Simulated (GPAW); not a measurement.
# HfS2 (P-3m1) in GPAW: further runs

The runs below take HfS2 through band structure, with PBEsol, PBEsol+U.

Program: GPAW 26.7.0. These are calculated values, not measurements. Logs are shortened: lines on timing, memory, paths and dates and some standing lists are left out, and cuts for length are marked. The log counts tension as positive stress, the text compression.

**Measured values to compare with.**

“Stress-Tuned Optical Transitions in Layered 1T-MX2 (M=Hf, Zr, Sn; X=S, Se) Crystals”, 2022, pmc:9565717 quotes, for a bulk crystal of HfS2: band gap 1.96 eV (indirect).

How close the calculation comes is told below.

## Step 1: The crystal as given

Symmetry: P-3m1, No. 164, trigonal system. The conventional cell has a = 3.640 Å, b = 3.640 Å, c = 6.056 Å, α = 90.00°, β = 90.00°, γ = 120.00°. Around Hf (site symmetry -3m) lie 6 S at 2.54 Å. S (site symmetry 3m) is surrounded by 3 Hf at 2.54 Å.

The cell is a database's computed one.

## Step 2: Band structure, PBEsol

run.py

```python
from ase import Atoms
from ase.dft.bandgap import bandgap
from ase.io import write
from ase.units import GPa
from gpaw import GPAW, PW, setup_paths

setup_paths.insert(0, '.')

atoms = Atoms(['Hf', 'S', 'S'],
              cell=[[3.63966418, 0.0, 0.0],
                    [-1.81983209, 3.1520416411, 0.0],
                    [0.0, 0.0, 6.05556247]],
              scaled_positions=[[0.0, 0.0, 0.0],
                                [0.3333333333, 0.6666666667, 0.23604795],
                                [0.6666666667, 0.3333333333, 0.76395205]],
              pbc=True)

calc = GPAW(mode=PW(600),
            xc='PBEsol',
            kpts={'size': (8, 8, 5), 'gamma': True},
            occupations={'name': 'fermi-dirac', 'width': 0.05},
            nbands=24,
            convergence={'density': 1e-05, 'energy': 1e-05},
            maxiter=150,
            txt='gpaw.txt')
atoms.calc = calc
energy = atoms.get_potential_energy()
forces = atoms.get_forces()
stress = atoms.get_stress()
calc.write('gs.gpw')
write('result.traj', atoms)
print(f'Energy: {energy:.6f} eV')
print('Forces (eV/A):')
print(forces.round(4))
print('Stress (GPa):', (stress / GPa).round(3))
print('Fermi level:', round(calc.get_fermi_level(), 4), 'eV')
print(f'Gap: {bandgap(calc)[0]:.4f} eV, direct: {bandgap(calc, direct=True)[0]:.4f} eV')

path = atoms.cell.bandpath('GMKGALHA,LM,KH', npoints=80, eps=1e-4)
bs_calc = calc.fixed_density(kpts=path, symmetry='off', nbands=38,
                             convergence={'bands': 'CBM+6.0', 'eigenstates': 1e-6}, txt='bands.txt')
bs = bs_calc.band_structure()
bs.write('bs.json')
print(f'Gap on the path: {bandgap(bs_calc)[0]:.4f} eV')
```

Potentials or basis: PAW data sets generated in the run's folder for this functional, pw.

Command:

```sh
$ gpaw-setup -f PBEsol Hf S
$ OMP_NUM_THREADS=1 python run.py
```

gpaw.txt:

```text
__  _  _
 | _ |_)|_||  |
 |__||  | ||/\| - 26.7.0

Input parameters:
  mode=PW(ecut=600.0),
  convergence={'density': 1e-05, 'energy': 1e-05},
  kpts=MonkhorstPack(size=(8, 8, 5), gamma=True),
  maxiter=150,
  nbands=24,
  occupations=Occupations(name='fermi-dirac', width=0.05),
  xc=XC(name='PBEsol')

Diagonalizing LCAO Hamiltonian
Converting LCAO to pw mode

            S

        S

       Hf

Atoms  # Å, Bohr magnetons
|   | symbol |         x |        y |        z |    initial magnetic moments |
|---|--------|-----------|----------|----------|-----------------------------|
| 0 |     Hf |  0.000000 | 0.000000 | 0.000000 | ( 0.0000,  0.0000,  0.0000) |
| 1 |      S | -0.000000 | 2.101361 | 1.429403 | ( 0.0000,  0.0000,  0.0000) |
| 2 |      S |  1.819832 | 1.050681 | 4.626159 | ( 0.0000,  0.0000,  0.0000) |

Unit cell  # Å
| periodic |         x |        y |        z |  lengths |     angles |
|----------|-----------|----------|----------|----------|------------|
|      yes |  3.639664 | 0.000000 | 0.000000 | 3.639664 |  90.000000 |
|      yes | -1.819832 | 3.152042 | 0.000000 | 3.639664 |  90.000000 |
|      yes |  0.000000 | 0.000000 | 6.055562 | 6.055562 | 120.000000 |

Number of symmetries: 12
Symmetry operations  # r_c * U_cc + t_c -> r_c
|    | kind |            matrix            |
|----|------|------------------------------|
|  0 |  σ   |  1, 1, 0,  0,-1, 0,  0, 0, 1 |
|  1 |  S6  |  1, 1, 0, -1, 0, 0,  0, 0,-1 |
|  2 |  E   |  1, 0, 0,  0, 1, 0,  0, 0, 1 |
|  3 |  C2  |  1, 0, 0, -1,-1, 0,  0, 0,-1 |
|  4 |  C2  |  0, 1, 0,  1, 0, 0,  0, 0,-1 |
|  5 |  C3  |  0, 1, 0, -1,-1, 0,  0, 0, 1 |
|  6 |  S6  |  0,-1, 0,  1, 1, 0,  0, 0,-1 |
|  7 |  σ   |  0,-1, 0, -1, 0, 0,  0, 0, 1 |
|  8 |  σ   | -1, 0, 0,  1, 1, 0,  0, 0, 1 |
|  9 |  i   | -1, 0, 0,  0,-1, 0,  0, 0,-1 |
| 10 |  C3  | -1,-1, 0,  1, 0, 0,  0, 0, 1 |
| 11 |  C2  | -1,-1, 0,  0, 1, 0,  0, 0,-1 |

BZ-sampling:
  Number of BZ points: 320
  Number of IBZ points: 40

  Monkhorst-Pack size: [8, 8, 5]
  Monkhorst-Pack shift: [0.0625, 0.0625, 0.0]

K-points  # in reciprocal-cell coordinates
|     |                                coordinates |     weight |
|-----|--------------------------------------------|------------|
|   0 | (  0.00000000,   0.00000000,   0.00000000) | 0.00312500 |
|   1 | (  0.00000000,   0.00000000,   0.20000000) | 0.00625000 |
|   2 | (  0.00000000,   0.00000000,   0.40000000) | 0.00625000 |
|   3 | (  0.12500000,   0.00000000,  -0.40000000) | 0.01875000 |
|   4 | (  0.12500000,   0.00000000,  -0.20000000) | 0.01875000 |
|   5 | (  0.12500000,   0.00000000,   0.00000000) | 0.01875000 |
|   6 | (  0.12500000,   0.00000000,   0.20000000) | 0.01875000 |
|   7 | (  0.12500000,   0.00000000,   0.40000000) | 0.01875000 |
|   8 | (  0.25000000,  -0.12500000,   0.00000000) | 0.01875000 |
|   9 | (  0.25000000,  -0.12500000,   0.20000000) | 0.03750000 |
| ... |                                            |            |
|  39 | (  0.50000000,   0.50000000,   0.40000000) | 0.01875000 |

Plane wave coefficients: 2346
Cutoff: 600.0 eV

Spin-components: 1 (collinear spins)
Bands:           24
Projectors:      16
Spin-degeneracy: 2
Datatype:        complex128

Parallelization:
  kpt:    1
  domain: 1
  band:   1

Density:
  Valence electrons: 24.0
  Components: 1
  Grid points: [21 21 35]
  Charge: 0.0  # |e|

Potential:
  Grid points: [21 21 35]

species:
  Hf:
    name:    Hafnium
    Z:       72.0
    valence: 12
    core:    60
    charge:  0.0  # [|e|]
    compensation charges:
      type: gauss
      rc: 0.41  # [Å]
      lmax: 2
    cutoffs:
      filter: 2.36  # [Å]
      core: 4.02  # [Å]
    projectors
    | kind |    occ | energy [eV] | rcut [Å] |
    |------|--------|-------------|----------|
    |   5s |  2.000 |     -66.855 |    1.397 |
    |   6s |  2.000 |      -5.120 |    1.397 |
    |   5p |  6.000 |     -35.615 |    1.307 |
    |   6p |  0.000 |      -1.375 |    1.307 |
    |   5d |  2.000 |      -2.724 |    1.334 |
    |    d |        |      24.487 |    1.334 |

    Using partial waves for Hf as LCAO basis

  S:
    name:    Sulfur
    Z:       16.0
    valence: 6
    core:    10
    charge:  0.0  # [|e|]
    compensation charges:
      type: gauss
      rc: 0.24  # [Å]
      lmax: 2
    cutoffs:
      filter: 1.77  # [Å]
      core: 1.66  # [Å]
    projectors
    | kind |    occ | energy [eV] | rcut [Å] |
    |------|--------|-------------|----------|
    |   3s |  2.000 |     -17.192 |    0.974 |
    |   3p |  4.000 |      -6.978 |    0.979 |
    |    s |        |      10.020 |    0.974 |
    |    p |        |      20.234 |    0.979 |
    |    d |        |       0.000 |    0.900 |

    Using partial waves for S as LCAO basis

Reference energy: -431442.773977  # eV

eigensolver:
  PPCG
  Converge bands: occupied
  niter=2

density mixing:
  MSR1-Mixer
  Pratt-step length: 0.05
  Maximum mixing coefficient: 0.75
  Old densities: 10
  SVD Regularization: 0.005
  Good broyden scale: 1.0
  Trust region scale: 1.0
  Backstep threshold: 4.0
  History deletion threshold: 6.0
  Fourier metric: weight=20.0, sigma=0.015

occupation numbers:
  Fermi-Dirac:
    width: 0.0500  # eV

poisson solver:
  ecut: 4800.0  # eV

xc functional:
  name: PBEsol with 2 nearest neighbor stencil

convergence criteria:
- Maximum integral of absolute [dens]ity change: 1e-05 electrons / valence electron
- Maximum [total energy] change in last 3 cyles: 1e-05 eV / valence electron
- Maximum integral of absolute [eigenst]ate change: 4e-08 eV^2 / valence electron
maximum number of iterations: 150

SCF iterations
|iter     | |      energy | eigst |  dens |
|---------|-|-------------|-------|-------|
|iter:   1| |  -22.337443 | -0.03 |       |
|iter:   2| |  -22.164436 | -1.91 | -1.04 |
|iter:   3| |  -21.565708 | -1.35 | -1.08 |
|iter:   4| |  -21.557631 | -2.55 | -1.60 |
|iter:   5| |  -21.551677 | -3.35 | -1.85 |
|iter:   6| |  -21.550495 | -3.82 | -2.11 |
|iter:   7| |  -21.550499 | -5.60 | -3.35 |
|iter:   8| |  -21.550500c| -6.96 | -3.78 |
|iter:   9| |  -21.550500c| -7.46c| -4.60 |
|iter:  10| |  -21.550500c| -8.22c| -5.53c|

Converged in 10 steps
Energy contributions relative to reference atoms: (reference = -431442.773977)

Energy contributions:
  Kinetic:          17.981428
  Coulomb:         -20.958565
  Zero:             -0.226090
  External:          0.000000
  Xc:              -18.347273
  Entropy:          -0.000001
  Spinorbit:         0.000000
  ----------------------------
  Free energy:     -21.550501
  Extrapolated:    -21.550500

dipole moment: (-6.619305, -11.464973, -22.025997)  # |e|*Ang

Fermi level: 5.299
Eigenvalues  # (at kpt = [0.000, 0.000, 0.000])
| band index |      eig [eV] | occ [0-2] |
|------------|---------------|-----------|
|          0 |       -57.092 |     2.000 |
|        ... |               |           |
|          4 |        -8.260 |     2.000 |
|          5 |        -6.593 |     2.000 |
|          6 |         0.148 |     2.000 |
|          7 |         1.976 |     2.000 |
|          8 |         1.976 |     2.000 |
|          9 |         4.673 |     2.000 |
[... 8 lines left out ...]
|         18 |        10.490 |     0.000 |
|         19 |        14.245 |     0.000 |
|        ... |               |           |
|         23 |        18.768 |     0.000 |

Gap: 1.122 eV
Transition (v -> c):
  (s=0, k=5, n=11, [0.12, 0.00, 0.00]) -> (s=0, k=39, n=12, [0.50, 0.50, 0.40])
Direct/indirect transitions are different
Direct gap: 1.836 eV
Transition at: (s=0, k=12, n=11, [0.25, 0.00, -0.20])

Forces  # eV/Ang
|        x |        y |        z |
|----------|----------|----------|
|  0.00000 |  0.00000 |  0.00000 |  # Hf   0
| -0.00000 |  0.00000 |  0.02082 |  # S    1
| -0.00000 | -0.00000 | -0.02082 |  # S    2

Stress tensor  # eV/Ang^3
|        x |         y |         z |
|----------|-----------|-----------|
| 0.011467 |  0.000000 |  0.000000 |
| 0.000000 |  0.011467 | -0.000000 |
| 0.000000 | -0.000000 |  0.001089 |

# Writing to gs.gpw (mode='')
```

Wall time 3.7 min (1 thread of Intel Xeon at 2.50GHz (Skylake/Cascade Lake), shared host); peak memory 0.39 GiB.

Results:

| Property | Result |
| --- | --- |
| Free energy | -21.5505 eV |
| Pressure | -1.3 GPa |
| Largest force | 0.021 eV/Å |
| Band gap on the k mesh | 1.12 eV, indirect (least direct gap 1.84 eV) |
| Band gap along the path | 1.10 eV, indirect (least direct gap 1.90 eV) |

Forces on the atoms (eV/Å):
```
Hf   0.000  0.000  0.000
S    0.000  0.000  0.021
S    0.000  0.000 -0.021
```

Stress tensor (GPa, compression positive):
```
-1.84  0.00  0.00
 0.00 -1.84  0.00
 0.00  0.00 -0.17
```

Levels at the corners of the path, in eV from the valence-band top:
```tsv
point	band 10	band 11	band 12	band 13	band 14	band 15
Γ	-0.07	-0.03	-0.03	1.94	1.94	2.62
M	-2.41	-1.77	-1.25	1.25	3.98	3.98
K	-2.04	-2.04	-1.64	2.53	3.67	3.67
Γ	-0.07	-0.03	-0.03	1.94	1.94	2.62
A	-1.64	-0.12	-0.12	1.91	1.91	2.87
L	-2.29	-1.07	-0.91	1.10	3.96	4.02
H	-2.06	-1.76	-1.76	2.69	3.37	3.37
A	-1.64	-0.12	-0.12	1.91	1.91	2.87
L	-2.29	-1.07	-0.91	1.10	3.96	4.02
M	-2.41	-1.77	-1.25	1.25	3.98	3.98
K	-2.04	-2.04	-1.64	2.53	3.67	3.67
H	-2.06	-1.76	-1.76	2.69	3.37	3.37
```

Caveat: spin-orbit coupling is left out, which moves the levels of the heavy elements; this functional lacks dispersion, which binds the layers, so the pressure and a relaxed spacing across them are unreliable.

## Step 3: Band structure, PBEsol+U

Edit run.py of step 2 so:

```diff
@@ -21,2 +21,3 @@
             occupations={'name': 'fermi-dirac', 'width': 0.05},
+            setups={'Hf': ':d,1.0'},
             nbands=24,
```

Potentials or basis: PAW data sets generated in the run's folder for this functional, pw.

Command:

```sh
$ gpaw-setup -f PBEsol Hf S
$ OMP_NUM_THREADS=1 python run.py
```

Wall time 4 min (1 thread of Intel Xeon at 2.50GHz (Skylake/Cascade Lake), shared host); peak memory 0.39 GiB.

It converged, with:

| Property | Result |
| --- | --- |
| Free energy | -20.7949 eV |
| Pressure | -0.1 GPa |
| Largest force | 0.142 eV/Å |
| Band gap on the k mesh | 1.28 eV, indirect (least direct gap 2.01 eV) |
| Band gap along the path | 1.26 eV, indirect (least direct gap 2.08 eV) |

Forces on the atoms (eV/Å):
```
Hf   0.000  0.000  0.000
S    0.000  0.000  0.142
S    0.000  0.000 -0.142
```

Stress tensor (GPa, compression positive):
```
-0.44  0.00  0.00
 0.00 -0.44  0.00
 0.00  0.00  0.70
```

Levels at the corners of the path, in eV from the valence-band top:
```csv
point,band 10,band 11,band 12,band 13,band 14,band 15
Γ,-0.07,-0.04,-0.04,2.17,2.17,2.83
M,-2.37,-1.78,-1.27,1.39,4.22,4.27
K,-2.03,-2.03,-1.67,2.74,3.88,3.88
Γ,-0.07,-0.04,-0.04,2.17,2.17,2.83
A,-1.65,-0.13,-0.13,2.13,2.14,3.05
L,-2.26,-1.09,-0.92,1.26,4.25,4.27
H,-2.08,-1.75,-1.75,2.94,3.58,3.58
A,-1.65,-0.13,-0.13,2.13,2.14,3.05
L,-2.26,-1.09,-0.92,1.26,4.25,4.27
M,-2.37,-1.78,-1.27,1.39,4.22,4.27
K,-2.03,-2.03,-1.67,2.74,3.88,3.88
H,-2.08,-1.75,-1.75,2.94,3.58,3.58
```

Caveat: spin-orbit coupling is left out, which moves the levels of the heavy elements; this functional lacks dispersion, which binds the layers, so the pressure and a relaxed spacing across them are unreliable.

## Step 4: Against experiment

Step 2. Against the measured gap of HfS2, 1.96 eV (indirect; quoted in “Stress-Tuned Optical Transitions in Layered 1T-MX2 (M=Hf, Zr, Sn; X=S, Se) Crystals”, 2022, pmc:9565717), the calculated 1.10 eV is off by -0.86 eV. Spin-orbit coupling on Hf is left out. The value is that of PBEsol, without temperature or zero-point motion. Semilocal functionals fall short of measured gaps as a rule. The cell is a database's relaxed one, not the measured one, which moves gaps too.

Step 3. Measured gap of HfS2: 1.96 eV (indirect; quoted in “Stress-Tuned Optical Transitions in Layered 1T-MX2 (M=Hf, Zr, Sn; X=S, Se) Crystals”, 2022, pmc:9565717). This calculation gives 1.26 eV (-0.70 eV). Spin-orbit coupling on Hf is left out. The value is that of PBEsol+U, without temperature or zero-point motion. The cell is a database's relaxed one, not the measured one, which moves gaps too.
